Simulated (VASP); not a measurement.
# Ta: band structure

Ta, P6_3/mmc (no. 194), 2 atoms in the cell. PBE; PAW potentials Ta_pv (PBE set).

Route: KPOINTS_OPT.

## Input

INCAR:
```
ALGO = Normal ; EDIFF = 1E-7
ENCUT = 500 ; GGA = PE
GGA_COMPAT = False ; ISMEAR = 1
LASPH = True ; LCHARG = False
LMAXMIX = 4 ; LREAL = False
LWAVE = False ; NBANDS = 23
NELM = 120 ; PREC = Accurate
SIGMA = 0.05
```

KPOINTS:
```
Automatic mesh
0
Gamma
  24 24 12
  0 0 0
```

KPOINTS_OPT:
```
path GMKGALHA,LM,KH
12
line-mode
reciprocal
 0.0000000000  0.0000000000  0.0000000000  G
 0.5000000000  0.0000000000  0.0000000000  M

 0.5000000000  0.0000000000  0.0000000000  M
 0.3333333333  0.3333333333  0.0000000000  K

 0.3333333333  0.3333333333  0.0000000000  K
 0.0000000000  0.0000000000  0.0000000000  G

 0.0000000000  0.0000000000  0.0000000000  G
 0.0000000000  0.0000000000  0.5000000000  A

 0.0000000000  0.0000000000  0.5000000000  A
 0.5000000000  0.0000000000  0.5000000000  L

 0.5000000000  0.0000000000  0.5000000000  L
 0.3333333333  0.3333333333  0.5000000000  H

 0.3333333333  0.3333333333  0.5000000000  H
 0.0000000000  0.0000000000  0.5000000000  A

 0.5000000000  0.0000000000  0.5000000000  L
 0.5000000000  0.0000000000  0.0000000000  M

 0.3333333333  0.3333333333  0.0000000000  K
 0.3333333333  0.3333333333  0.5000000000  H
```

POSCAR:
```
Ta
1.0
    2.9003720726      0.0000000000      0.0000000000
   -1.4501860363      2.5117958953      0.0000000000
    0.0000000000      0.0000000000      5.1662740000
Ta
2
Direct
    0.3333333333      0.6666666667      0.2500000000
    0.6666666667      0.3333333333      0.7500000000
```

Commands:
```
cat potpaw_PBE.64/Ta_pv/POTCAR > POTCAR
mpirun -np 1 vasp_std > vasp.out
```

## Result

- Smallest gap over path and mesh (eV): 0.000
- Fermi level (eV): 5.558

Limits: Spin-orbit coupling is off, though it shifts bands of the heavy elements by a tenth of an eV to more than one.

VASP 6.6.1 took 110 s on 1 core (Intel Xeon 6975P-C (Granite Rapids)), a shared host.
